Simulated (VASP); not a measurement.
The system is Cu3Ge.

```
Cu Ge
1.0
     2.72837    0.00000    0.00000
    -1.36419    2.36284    0.00000
     0.00000    0.00000    8.26948
Cu Ge
3 1
Cartesian
  0.0000 0.0000 4.1347
  1.3642 0.7876 6.1385
  1.3642 0.7876 2.1310
  0.0000 0.0000 0.0000
```

The cell comes from a database or a generator and needn't be the stable form of this composition.

| Property | Result |
| --- | --- |
| Program | VASP 6.6.1 |
| Task | relaxation of cell and atoms |
| Functional | r2SCAN |
| Potentials or basis | VASP PAW PBE potentials, release 64 (Cu, Ge_d) |
| Cutoff | 600 eV |
| k mesh | 18 × 18 × 6 |
| Occupations | gaussian, width 0.1 eV |
| Spin | no spin polarisation |

At the start: pressure -3.6 GPa; volume 13.33 Å³/atom.

Question: How do energy, volume and symmetry change on relaxing?

Answer: Over 10 steps the energy falls by 4.8 meV/atom and the volume is 12.93 Å³/atom (-3.0 %); space group P-6m2 (No. 187, to 0.05 Å).

The path:
| step | energy change (eV) | largest force (eV/Å) | pressure (GPa) | volume (Å³) |
| --- | --- | --- | --- | --- |
| 1 | 0.0000 | 0.0286 | -3.59 | 53.31 |
| 2 | -0.0151 | 0.0424 | 1.75 | 51.04 |
| 3 | -0.0188 | 0.0199 | 0.00 | 51.72 |
| 4 | -0.0188 | 0.0209 | 0.07 | 51.69 |
| 5 | -0.0189 | 0.0183 | 0.06 | 51.69 |
| 6 | -0.0191 | 0.0135 | 0.06 | 51.70 |
| 7 | -0.0191 | 0.0126 | 0.05 | 51.70 |
| 8 | -0.0191 | 0.0051 | -0.05 | 51.75 |
| 9 | -0.0191 | 0.0056 | -0.05 | 51.75 |
| 10 | -0.0191 | 0.0001 | -0.01 | 51.73 |

Final structure:
```yaml
crystal:
  lattice:
    - [2.70804, 0.00000, 0.00000]
    - [-1.35402, 2.34523, 0.00000]
    - [0.00000, 0.00000, 8.14450]
  atoms:
    - { symbol: Cu, position: [0.00000, 0.00000, 0.50000] }
    - { symbol: Cu, position: [0.66667, 0.33333, 0.74276] }
    - { symbol: Cu, position: [0.66667, 0.33333, 0.25724] }
    - { symbol: Ge, position: [0.00000, 0.00000, 0.00000] }
```

Caveat: the PAW data sets were made with another functional, which shifts forces and pressure a little.

Timing: the r2SCAN cell relaxation behind this (4 atoms in its input) took 2.1 h of wall time on one MPI rank of Intel Xeon Platinum 8375C (Ice Lake). Command: `mpirun -np 1 vasp_std > vasp.out`. The host was shared, so the time is rough.
